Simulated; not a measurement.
# GaN under changes of volume

One of the cells (11.310 Å³/atom); the others are scaled copies at fixed shape and fractional positions:

```
Ga N
1.0
     3.18000    0.00000    0.00000
    -1.59000    2.75396    0.00000
     0.00000    0.00000    5.16600
Ga N
2 2
Direct
  0.66667 0.33333 0.50000
  0.33333 0.66667 0.00000
  0.66667 0.33333 0.87500
  0.33333 0.66667 0.37500
```

* Program: an electronic-structure code
* Functional: r2SCAN
* Potentials or basis: all-electron LAPW, scalar-relativistic
* Cutoff: 395 eV (chosen from the basis error)
* Basis error allowed: 0.002 eV/atom
* k mesh: 10 × 10 × 5
* Occupations: fermi-dirac, width 0.05 eV
* Spin: no spin polarisation

```tsv
volume (Å³/atom)	energy over the lowest point (meV/atom)	pressure (GPa)	gap on the mesh (eV)	largest force (eV/Å)
10.632	33.55	15.4	2.84	0.161
10.858	?	?	?	?
11.084	4.61	5.4	2.54	0.148
11.310	0.00	1.2	2.40	0.142
11.537	1.06	-2.6	2.26	0.136
11.763	7.26	-6.1	2.13	0.130
11.989	18.06	-9.2	1.99	0.125
```

What does the run at 10.858 Å³/atom give?

Energy over the lowest point 15.57 meV/atom; pressure 10.2 GPa; gap on the mesh 2.69 eV; largest force 0.154 eV/Å.

Worked out: A Birch-Murnaghan fit of order 3 (a polynomial in V^(-2/3)) to the other rows has its minimum at 11.38 Å³/atom with B0 = V·E''(V) = 196 GPa and B' = 4.3 at fixed shape and positions, which overstates the stiffness. It gives 15.57 meV/atom at 10.858 Å³/atom, against the run's 15.57, and -dE/dV = 10.2 GPa, against 10.2. A straight line through the other rows of the gap, of slope -7.04 eV per unit of ln V (its deformation potential), gives 2.69 eV, against the run's 2.69.

Energies are extrapolated to zero smearing.

Spin-orbit coupling on Ga is left out.

Timing: 7 timed runs behind this (r2SCAN single point; inputs of 4 atoms) needed 25 to 28 s of wall time each (median 27 s), on 2 threads of Arm Neoverse V2. Launch command: `dft run input.yaml --threads 2 --pin off --max-ram 6144MiB --backend cpu --events-out ev --progress --plain --runs-dir out`. The hosts were shared with other jobs. The program was a development build.
